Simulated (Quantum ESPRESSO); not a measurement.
# CuF2 (P4/mmm) in Quantum ESPRESSO: reference runs

How does CuF2 come out in PBEsol? The cell is run as given and disturbed.

All numbers are computed with Quantum ESPRESSO 7.5; they aren't measurements. Logs are shortened: lines on timing, memory, paths and dates and some standing lists are left out, and cuts for length are marked.

## Step 1: The structure

It takes space group P4/mmm (No. 123, tetragonal). Conventional cell: a = 3.747 Å, b = 3.747 Å, c = 3.607 Å, α = 90.00°, β = 90.00°, γ = 90.00°. Around Cu (site symmetry 4/mmm) lie 4 F at 1.87 Å. F (site symmetry mmm) has 2 Cu at 1.87 Å as nearest neighbours.

The cell comes from a database or a generator and needn't be the stable form of this composition.

## Step 2: Single point, PBEsol

Contents of pw.in:

```
&CONTROL
  calculation = 'scf'
  prefix = 'pwscf'
  outdir = './tmp'
  pseudo_dir = './pseudo'
  tprnfor = .true.
  tstress = .true.
  disk_io = 'low'
/
&SYSTEM
  ibrav = 0
  celldm(1) = 8
  nat = 3
  ntyp = 2
  ecutwfc = 56
  ecutrho = 448
  nbnd = 24
  occupations = 'smearing'
  smearing = 'fd'
  degauss = 0.00367493
/
&ELECTRONS
  conv_thr = 6d-10
  electron_maxstep = 120
  mixing_beta = 0.5
/
ATOMIC_SPECIES
Cu    63.5460 cu_pbesol_v1.2.uspp.F.UPF
F     18.9984 f_pbesol_v1.4.uspp.F.UPF
CELL_PARAMETERS alat
  0.8851030719950   0.0000000000000   0.0000000000000
  0.0000000000000   0.8851030719950   0.0000000000000
  0.0000000000000   0.0000000000000   0.8521023122491
ATOMIC_POSITIONS crystal
Cu     0.0000000000    0.0000000000    0.0000000000
F      0.0000000000    0.5000000000    0.0000000000
F      0.5000000000    0.0000000000    0.0000000000
K_POINTS automatic
7 7 7 0 0 0
```

Contents of pp_density.in:

```
&INPUTPP
  prefix = 'pwscf'
  outdir = './tmp'
  filplot = 'density.dat'
  plot_num = 0
/
&PLOT
  nfile = 1
  filepp(1) = 'density.dat'
  iflag = 3
  output_format = 6
  fileout = 'density.cube'
/
```

Contents of pp_potential.in:

```
&INPUTPP
  prefix = 'pwscf'
  outdir = './tmp'
  filplot = 'potential.dat'
  plot_num = 11
/
&PLOT
  nfile = 1
  filepp(1) = 'potential.dat'
  iflag = 3
  output_format = 6
  fileout = 'potential.cube'
/
```

Potentials or basis: GBRV 1.5 PBEsol.

Run with:

```console
$ OMP_NUM_THREADS=1 mpirun -n 2 pw.x -nk 2 -in pw.in > pw.out
$ OMP_NUM_THREADS=1 mpirun -n 1 pp.x -in pp_density.in > pp_density.out
$ OMP_NUM_THREADS=1 mpirun -n 1 pp.x -in pp_potential.in > pp_potential.out
```

pw.out:

```text
This program is part of the open-source Quantum ESPRESSO suite
     for quantum simulation of materials; please cite
[... 13 lines left out ...]
     --------------------
     sticks:   dense  smooth     PW     G-vecs:    dense   smooth      PW
     Sum        1781     885    261                54657    19373    3117

     Using Slab Decomposition

     bravais-lattice index     =            0
     lattice parameter (alat)  =       8.0000  a.u.
     unit-cell volume          =     341.7822 (a.u.)^3
     number of atoms/cell      =            3
     number of atomic types    =            2
     number of electrons       =        33.00
     number of Kohn-Sham states=           24
     kinetic-energy cutoff     =      56.0000  Ry
     charge density cutoff     =     448.0000  Ry
     scf convergence threshold =      6.0E-10
     mixing beta               =       0.5000
     number of iterations used =            8  plain     mixing
     Exchange-correlation= SLA  PW   PSX  PSC
                           (   1   4  10   8   0   0   0)

     celldm(1)=   8.000000  celldm(2)=   0.000000  celldm(3)=   0.000000
     celldm(4)=   0.000000  celldm(5)=   0.000000  celldm(6)=   0.000000

     crystal axes: (cart. coord. in units of alat)
               a(1) = (   0.885103   0.000000   0.000000 )
               a(2) = (   0.000000   0.885103   0.000000 )
               a(3) = (   0.000000   0.000000   0.852102 )

     reciprocal axes: (cart. coord. in units 2 pi/alat)
               b(1) = (  1.129812  0.000000  0.000000 )
               b(2) = (  0.000000  1.129812  0.000000 )
               b(3) = (  0.000000  0.000000  1.173568 )

     PseudoPot. # 1 for Cu read from file:
     cu_pbesol_v1.2.uspp.F.UPF
     Pseudo is Ultrasoft + core correction, Zval = 19.0
     Generated by new atomic code, or converted to UPF format
     Using radial grid of  867 points,  6 beta functions with:
                l(1) =   0
                l(2) =   0
                l(3) =   1
                l(4) =   1
                l(5) =   2
                l(6) =   2
     Q(r) pseudized with  8 coefficients,  rinner =    1.150   1.150   1.150
                                                       1.150   1.150

     PseudoPot. # 2 for F  read from file:
     f_pbesol_v1.4.uspp.F.UPF
     Pseudo is Ultrasoft, Zval =  7.0
     Generated by new atomic code, or converted to UPF format
     Using radial grid of  799 points,  4 beta functions with:
                l(1) =   0
                l(2) =   0
                l(3) =   1
                l(4) =   1
     Q(r) pseudized with  8 coefficients,  rinner =    0.950   0.950   0.950

     atomic species   valence    mass     pseudopotential
     Cu               19.00    63.54600     Cu( 1.00)
     F                 7.00    18.99840     F ( 1.00)

     16 Sym. Ops., with inversion, found

   Cartesian axes

     site n.     atom                  positions (alat units)
         1        Cu     tau(   1) = (   0.0000000   0.0000000   0.0000000  )
         2        F      tau(   2) = (   0.0000000   0.4425515   0.0000000  )
         3        F      tau(   3) = (   0.4425515   0.0000000   0.0000000  )

     number of k points=    40  Fermi-Dirac smearing, width (Ry)=  0.0037
                       cart. coord. in units 2pi/alat
        k(    1) = (   0.0000000   0.0000000   0.0000000), wk =   0.0058309
        k(    2) = (   0.0000000   0.0000000   0.1676526), wk =   0.0116618
        k(    3) = (   0.0000000   0.0000000   0.3353051), wk =   0.0116618
        k(    4) = (   0.0000000   0.0000000   0.5029577), wk =   0.0116618
        k(    5) = (   0.0000000   0.1614017   0.0000000), wk =   0.0233236
        k(    6) = (   0.0000000   0.1614017   0.1676526), wk =   0.0466472
[... 32 lines left out ...]
        k(   39) = (   0.4842051   0.4842051   0.3353051), wk =   0.0466472
        k(   40) = (   0.4842051   0.4842051   0.5029577), wk =   0.0466472

     Dense  grid:    54657 G-vectors     FFT dimensions: (  48,  48,  45)

     Smooth grid:    19373 G-vectors     FFT dimensions: (  36,  36,  36)

     Initial potential from superposition of free atoms

     starting charge      32.0000, renormalised to      33.0000
     Starting wfcs are   21 randomized atomic wfcs +    3 random wfcs

     Self-consistent Calculation

     iteration #  1     ecut=    56.00 Ry     beta= 0.50
     Davidson diagonalization with overlap
     ethr =  1.00E-02,  avg # of iterations =  5.9

     total energy              =    -500.25243558 Ry
     estimated scf accuracy    <       0.57183205 Ry

     iteration #  2     ecut=    56.00 Ry     beta= 0.50
     Davidson diagonalization with overlap
     ethr =  1.73E-03,  avg # of iterations =  3.0

     total energy              =    -500.30417532 Ry
     estimated scf accuracy    <       1.28530008 Ry

     iteration #  3     ecut=    56.00 Ry     beta= 0.50
     Davidson diagonalization with overlap
     ethr =  1.73E-03,  avg # of iterations =  2.0
[... 36 lines left out ...]
     total energy              =    -500.51986414 Ry
     estimated scf accuracy    <       0.00000024 Ry

     iteration #  9     ecut=    56.00 Ry     beta= 0.50
     Davidson diagonalization with overlap
     ethr =  7.42E-10,  avg # of iterations =  2.0

     total energy              =    -500.51986416 Ry
     estimated scf accuracy    <          8.3E-09 Ry

     iteration # 10     ecut=    56.00 Ry     beta= 0.50
     Davidson diagonalization with overlap
     ethr =  2.51E-11,  avg # of iterations =  3.0

     End of self-consistent calculation

          k = 0.0000 0.0000 0.0000 (  2445 PWs)   bands (ev):

  -110.1040 -67.8563 -67.8563 -67.2324 -20.9464 -20.2360  -3.6267  -3.6267
    -1.8481  -0.9982  -0.9098  -0.9098  -0.5715  -0.2534  -0.1742  -0.1742
     0.0164   4.5808  12.2382  14.4648  15.5378  15.5378  16.1959  17.9152

          k = 0.0000 0.0000 0.1677 (  2432 PWs)   bands (ev):

  -110.1040 -67.8563 -67.8563 -67.2325 -20.9409 -20.2332  -3.6161  -3.6161
    -2.0033  -1.0407  -0.9057  -0.9057  -0.5701  -0.1884  -0.1884  -0.1526
     0.0166   4.8589  12.0572  13.2253  15.6103  15.6103  17.8049  18.2186

          k = 0.0000 0.0000 0.3353 (  2412 PWs)   bands (ev):

  -110.1040 -67.8563 -67.8563 -67.2326 -20.9285 -20.2268  -3.5921  -3.5921
    -2.2986  -1.1346  -0.8964  -0.8964  -0.5672  -0.2204  -0.2204   0.0171
     0.0287   5.6491  10.3438  13.5087  15.8007  15.8007  17.9451  18.9828
[... 211 lines left out ...]
          k = 0.4842 0.4842 0.3353 (  2408 PWs)   bands (ev):

  -110.1040 -67.8570 -67.8570 -67.2326 -20.4335 -20.3971  -5.5345  -4.6276
    -3.4595  -2.3514  -2.3133  -0.2408   0.2781   0.7702   0.8013   0.8234
     3.0312   7.9678  11.6051  12.3397  12.5466  13.5306  16.6963  17.2832

          k = 0.4842 0.4842 0.5030 (  2410 PWs)   bands (ev):

  -110.1040 -67.8569 -67.8569 -67.2327 -20.4263 -20.3902  -5.5037  -4.6241
    -3.4331  -2.4640  -2.4205  -0.2365   0.4801   0.7762   0.7805   0.8087
     3.0327   7.4062  12.0589  12.3534  13.6963  14.2231  15.4528  15.5591

     the Fermi energy is     1.4605 ev

!    total energy              =    -500.51986417 Ry
     estimated scf accuracy    <          3.8E-10 Ry
     smearing contrib. (-TS)   =      -0.00059674 Ry
     internal energy E=F+TS    =    -500.51926743 Ry

     The total energy is F=E-TS. E is the sum of the following terms:
     one-electron contribution =    -497.49749439 Ry
     hartree contribution      =     258.58511948 Ry
     xc contribution           =     -56.61466311 Ry
     ewald contribution        =    -204.99222942 Ry

     convergence has been achieved in  10 iterations

     Forces acting on atoms (cartesian axes, Ry/au):

     atom    1 type  1   force =     0.00000000    0.00000000    0.00000000
     atom    2 type  2   force =     0.00000000    0.00000000    0.00000000
     atom    3 type  2   force =     0.00000000    0.00000000    0.00000000

     Total force =     0.000000     Total SCF correction =     0.000000

     Computing stress (Cartesian axis) and pressure

          total   stress  (Ry/bohr**3)                   (kbar)     P=      -29.71
  -0.00029559   0.00000000   0.00000000          -43.48        0.00        0.00
   0.00000000  -0.00029559   0.00000000            0.00      -43.48        0.00
   0.00000000   0.00000000  -0.00001476            0.00        0.00       -2.17

=------------------------------------------------------------------------------=
   JOB DONE.
=------------------------------------------------------------------------------=
```

pp_potential.out:

```text
This program is part of the open-source Quantum ESPRESSO suite
     for quantum simulation of materials; please cite
         "P. Giannozzi et al., J. Phys.:Condens. Matter 21 395502 (2009);
         "P. Giannozzi et al., J. Phys.:Condens. Matter 29 465901 (2017);
         "P. Giannozzi et al., J. Chem. Phys. 152 154105 (2020);
     in publications or presentations arising from this work. More details at

     IMPORTANT: XC functional enforced from input :
     Exchange-correlation= PBESOL
                           (   1   4  10   8   0   0   0)
     Any further DFT definition will be discarded
     Please, verify this is what you really want

     G-vector sticks info
     --------------------
     sticks:   dense  smooth     PW     G-vecs:    dense   smooth      PW
     Sum        1781     885    261                54657    19373    3117

     Using Slab Decomposition

     Calling punch_plot, plot_num =  11
     Writing data to file  potential.dat
     Reading data from file  potential.dat

     Writing data to be plotted to file potential.cube
     Plot Type: 3D                     Output format: Gaussian cube

=------------------------------------------------------------------------------=
   JOB DONE.
=------------------------------------------------------------------------------=
```

Run time: 11 s. Hardware: 2 MPI ranks of AMD EPYC 9R45 (Zen 5), shared host; peak memory 0.36 GiB.

Results:

- Free energy: -6809.9197 eV
- Pressure: -3.0 GPa
- Band gap on the k mesh: none (metal or under the smearing width)

Stress tensor (GPa, compression positive):
```
-4.35  0.00  0.00
 0.00 -4.35  0.00
 0.00  0.00 -0.22
```

Levels at points of the mesh, in eV from the Fermi level:
```
           k point  band 15  band 16  band 17  band 18  band 19  band 20
(0.00, 0.00, 0.00)    -1.63    -1.63    -1.44     3.12    10.78    13.00
```

Caveat: an odd number of electrons without spin polarisation forces a metal; a magnetic or distorted state may lie lower; the run has no spin polarisation; semilocal functionals often make such compounds metallic where correlation or magnetic order opens a gap, which also shifts bond lengths. With open d or f shells a metallic result of PBEsol can be an artefact of self-interaction; +U or a hybrid may open a gap.

(Part 1 of 2 ends here.)
